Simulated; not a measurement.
**Calculated with an electronic-structure code: LuSe, vacancy hop by nudged elastic band**

The input file (plane waves):

```yaml
crystal:
  lattice:
    - [0.0, 5.658662, 5.658662]
    - [5.658662, 0.0, 5.658662]
    - [5.658662, 5.658662, 0.0]
  atoms:
    - { symbol: Se, position: [0.2459512, 0.25264244, 0.24757053] }
    - { symbol: Se, position: [0.24683555, 0.25305387, 0.74883106] }
    - { symbol: Lu, position: [0.00298999, -0.00062008, 0.50066264] }
    - { symbol: Se, position: [0.24670864, 0.75467225, 0.24875599] }
    - { symbol: Lu, position: [0.00033335, 0.50579507, -0.00090877] }
    - { symbol: Se, position: [0.24954162, 0.74889099, 0.75091718] }
    - { symbol: Lu, position: [-0.00014776, 0.50129362, 0.50198777] }
    - { symbol: Se, position: [0.74905907, 0.2506293, 0.24915323] }
    - { symbol: Lu, position: [0.50051692, 0.00298091, -0.00126386] }
    - { symbol: Se, position: [0.75217772, 0.2493198, 0.75000478] }
    - { symbol: Lu, position: [0.50129382, -0.00037821, 0.49824467] }
    - { symbol: Se, position: [0.74767706, 0.75160603, 0.24956919] }
    - { symbol: Lu, position: [0.4960645, 0.50185809, 0.00141205] }
    - { symbol: Se, position: [0.7518307, 0.74777875, 0.75340108] }
    - { symbol: Lu, position: [0.4994765, 0.50110683, 0.50235238] }
kpoints:
  mp_grid: { grid: [2, 2, 2] }
magnetization:
  spin_polarized: false
scf:
  occupations: { method: gaussian, width: 0.1 }
hamiltonian:
  pseudopotentials: { kind: paw }
  xc: pbe
basis:
  ecutwfc: 420
neb:
  images: 5
  relax_end_points: true
  climbing: true
  f_tol: 0.05
  max_iterations: 40
  order_check: false
  final_atoms:
    - { symbol: Se, position: [0.2459512, 0.25264244, 0.24757053] }
    - { symbol: Se, position: [0.24683555, 0.25305387, 0.74883106] }
    - { symbol: Lu, position: [0.00298999, -0.00062008, 0.50066264] }
    - { symbol: Se, position: [0.24670864, 0.75467225, 0.24875599] }
    - { symbol: Lu, position: [0.00033342, 1.0006293, 0.00016816] }
    - { symbol: Se, position: [0.24954162, 0.74889099, 0.75091718] }
    - { symbol: Lu, position: [-0.00014776, 0.50129362, 0.50198777] }
    - { symbol: Se, position: [0.74905907, 0.2506293, 0.24915323] }
    - { symbol: Lu, position: [0.50051692, 0.00298091, -0.00126386] }
    - { symbol: Se, position: [0.75217772, 0.2493198, 0.75000478] }
    - { symbol: Lu, position: [0.50129382, -0.00037821, 0.49824467] }
    - { symbol: Se, position: [0.74767706, 0.75160603, 0.24956919] }
    - { symbol: Lu, position: [0.4960645, 0.50185809, 0.00141205] }
    - { symbol: Se, position: [0.7518307, 0.74777875, 0.75340108] }
    - { symbol: Lu, position: [0.4994765, 0.50110683, 0.50235238] }
```

The command:

```bash
dft run input.yaml --threads 4 --pin off --max-ram 8192MiB --backend cpu --events-out ev --progress --plain --runs-dir out
```

Origin of the cell: a database entry, scaled a little.

The cell is 2×2×2 cells of LuSe with one Lu taken out; atom 5 (Lu) hops into the empty site, 3.96 Å away before the end points are relaxed. All atoms were shaken by about 0.02 Å first.

Output (shortened):

```
Warning: neb: disabling space-group detection — the band's intermediate images generally break the endpoint symmetry, so no spatial operation reduces the k-mesh or symmetrises the density, ex […]
Pseudopotentials: kind: paw
Pseudopotential: Se, paw, valence charge 16, recommended cutoff 420 eV (normal), Se.paw
Pseudopotential: Lu, paw, valence charge 25, recommended cutoff 420 eV (normal), Lu.paw
Functional definition: PBE
  exchange = pbe_x(kappa = kappa, mu = beta*pi^2/3)
  correlation = pbe_c(beta = beta)
parallel-image band execution: 4 concurrent image workers
NEB image 0
Crystal: 15 atoms, lattice volume = 362.386 Å³
Basis set: ecut = 420 eV, 7119 PW (Γ), exchange–correlation on 108×108×108 points (8 copies of the dense FFT grid, shifted against one another)
Bands: 182, of which v1, the nominal top of the filled ones, is band 152 counted from 1 (151 counted from 0)
[… 6 lines left out …]
Initial density: superposition of atomic densities (neutral atoms: chi_scale 0, normalization atom), corrected by the library's trained network
Functional: x = pbe(κ = 0.804, μ = 0.219515), c = pbe(β = 0.066725)
SCF iter   1: F=—  HF=-146904.211421 eV  Δρ=2.90e-3  dr2=1.45e-1  defer=14
SCF iter   2: F=—  HF=-146904.174846 eV  Δρ=1.63e-3  dr2=3.58e-2  defer=96
SCF iter   3: F=—  HF=-146904.181832 eV  Δρ=1.98e-3  dr2=1.17e-2  defer=96
[… 5 lines left out …]
SCF iter   9: F=—  HF=-146904.169056 eV  Δρ=9.71e-6  dr2=5.71e-7  defer=98
SCF iter  10: F=—  HF=-146904.169056 eV  Δρ=4.56e-6  dr2=1.47e-7  defer=98
SCF iter  11: F=-146904.169056 eV  HF=-146904.169056 eV  Δρ=1.92e-6  dr2=2.47e-8
NEB iter   1: max|band force component| = 1.303e1 eV/Å  barrier→ = 10.7103 eV  barrier← = 10.7103 eV  Δτ_max = 0.2000 Å  (76 SCF iters)
NEB iter   2: max|band force component| = 6.072e0 eV/Å  barrier→ = 5.4594 eV  barrier← = 5.4594 eV  Δτ_max = 0.1751 Å  (63 SCF iters)
NEB iter   3: max|band force component| = 2.481e0 eV/Å  barrier→ = 3.2717 eV  barrier← = 3.2717 eV  Δτ_max = 0.1318 Å  (56 SCF iters)
NEB iter   4: max|band force component| = 5.880e-1 eV/Å  barrier→ = 2.6582 eV  barrier← = 2.6582 eV  Δτ_max = 0.0606 Å  (52 SCF iters)
NEB iter   5: max|band force component| = 1.038e-1 eV/Å  barrier→ = 2.6110 eV  barrier← = 2.6110 eV  CI = image 3  Δτ_max = 0.0220 Å  (47 SCF iters)
NEB iter   6: max|band force component| = 4.996e-2 eV/Å  barrier→ = 2.6078 eV  barrier← = 2.6078 eV  CI = image 3  Δτ_max = 0.0000 Å  (41 SCF iters)
--- NEB band (7 images, 6 band iterations, 335 SCF iterations, 203 more in tests of the images' electronic states and relaxations of end points) ---
  forward barrier  = 2.607779 eV
  backward barrier = 2.607795 eV
  lagrangian_above_aufbau_ev (what the smearing adds, to first order; not taken off the barriers): saddle image -0.026544 eV, end points -0.027525 and -0.027571 eV
  climbing image's point = of an order that was not read
  energies are F+E_penalty+E_count in eV, relative to image 0
  image     s (Å)  Δ vs image 0  max|band force component| (eV/Å)
      0    0.0000      0.000000                                 —
      1    0.7900      0.542568                          3.861e-2
      2    1.5800      1.758317                          4.051e-2
  *   3    2.3700      2.607779                          4.223e-2
      4    3.1620      1.756980                          4.434e-2
      5    3.9540      0.547521                          4.996e-2
      6    4.7458     -0.000017                                 —
```

The converged band:

```
image  path over all atoms (Å)  ΔF (eV)  Lu x      y  z (Å)
    0                     0.00    0.000  2.84   0.11   2.83
    1                     0.79    0.543  3.21   0.07   3.21
    2                     1.58    1.758  3.70   0.00   3.70
    3                     2.37    2.608  4.25   0.03   4.25
    4                     3.16    1.757  4.80   0.03   4.80
    5                     3.95    0.548  5.29  -0.06   5.28
    6                     4.75    0.000  5.66  -0.11   5.66
```

Relaxed start, forces in eV/Å:

```xyz
15
Lattice="0.000 5.659 5.659 5.659 0.000 5.659 5.659 5.659 0.000" Properties=species:S:1:pos:R:3:forces:R:3 pbc="T T T" image=0
Se    2.838    2.826    2.833   -0.001    0.000    0.000
Se    5.666    5.655    2.804    0.001    0.001    0.002
Lu    2.837    2.826    0.117   -0.001   -0.001   -0.007
Se    5.667    2.797    5.663    0.001    0.001    0.000
Lu    2.837    0.109    2.833    0.001   -0.007    0.000
Se    8.526    5.655    5.663   -0.001    0.000    0.000
Lu    5.554    2.826    2.834    0.007   -0.001   -0.001
Se    2.809    5.655    5.663   -0.002    0.000   -0.001
Lu    0.121    2.826    2.834   -0.006   -0.001   -0.001
Se    5.667    8.514    5.663    0.000   -0.002    0.000
Lu    2.837    5.542    2.833    0.000    0.008    0.001
Se    5.667    5.655    8.521    0.000    0.001   -0.001
Lu    2.837    2.826    5.550    0.002    0.000    0.009
Se    8.496    8.484    8.492   -0.001    0.000    0.000
Lu    5.667    5.655    5.663    0.000    0.001    0.000
```

Highest image (3), forces in eV/Å:

```xyz
15
Lattice="0.000 5.659 5.659 5.659 0.000 5.659 5.659 5.659 0.000" Properties=species:S:1:pos:R:3:forces:R:3 pbc="T T T" image=3
Se    2.950    2.645    2.947    0.002   -0.014   -0.002
Se    5.798    5.654    2.702   -0.007    0.003    0.002
Lu    2.728    2.761    0.104    0.027   -0.008    0.012
Se    5.552    2.651    5.548   -0.007   -0.026   -0.007
Lu    4.252    0.028    4.246   -0.004    0.021   -0.001
Se    8.130    5.649    6.029    0.041   -0.010   -0.039
Lu    5.778    2.890    2.725   -0.010    0.011   -0.027
Se    2.706    5.654    5.794    0.002    0.003   -0.005
Lu    0.107    2.761    2.724    0.013   -0.010    0.025
Se    5.553    8.660    5.549    0.011    0.009    0.011
Lu    3.065    5.649    3.060    0.002    0.009    0.003
Se    6.034    5.649    8.125   -0.041   -0.010    0.043
Lu    2.729    2.890    5.775   -0.026    0.010   -0.011
Se    8.605    8.656    8.603    0.005    0.013    0.002
Lu    5.440    5.658    5.435   -0.008   -0.001   -0.007
```

Relaxed end, forces in eV/Å:

```xyz
15
Lattice="0.000 5.659 5.659 5.659 0.000 5.659 5.659 5.659 0.000" Properties=species:S:1:pos:R:3:forces:R:3 pbc="T T T" image=6
Se    2.836    2.797    2.831    0.000    0.001    0.001
Se    5.694    5.656    2.832    0.000    0.000    0.000
Lu    2.948    2.826    0.002   -0.001    0.000    0.001
Se    5.665    2.826    5.661    0.000    0.000    0.000
Lu    5.665   -0.115    5.661    0.001    0.000   -0.001
Se    8.494    5.655    5.632    0.000    0.001    0.000
Lu    5.665    2.826    2.719    0.000   -0.001    0.001
Se    2.836    5.656    5.690    0.000    0.000    0.000
Lu    0.006    2.826    2.944    0.001    0.001    0.000
Se    5.665    8.485    5.661    0.000    0.000   -0.001
Lu    2.836    5.656    2.831   -0.001    0.000    0.000
Se    5.636    5.656    8.490    0.001    0.000    0.000
Lu    2.724    2.826    5.661    0.000    0.000   -0.001
Se    8.494    8.514    8.490    0.000    0.000    0.000
Lu    5.665    5.768    5.661    0.000   -0.001    0.000
```

Barrier of this path: 2.61 eV forwards, 2.61 eV backwards, after 6 band iterations.

Caveats: no moments, though an odd count or open d shells may carry them; no spin-orbit coupling, though heavy elements are present; the k mesh is coarse if the cell is a metal; a small cell with a neutral vacancy and no spin, whose shape can make like sites unlike; the cell is held at a rescaled volume, and strain moves barriers; the hop was drawn among near neighbours and need not be the easiest path; few images and a loose tolerance, and neither the top nor the ends were tested for their order.

Time: 9.5 min on 4 threads of AMD EPYC 7R13 Processor (Zen 3), on a shared host, peak memory 3.2 GiB, from the program's own first density.
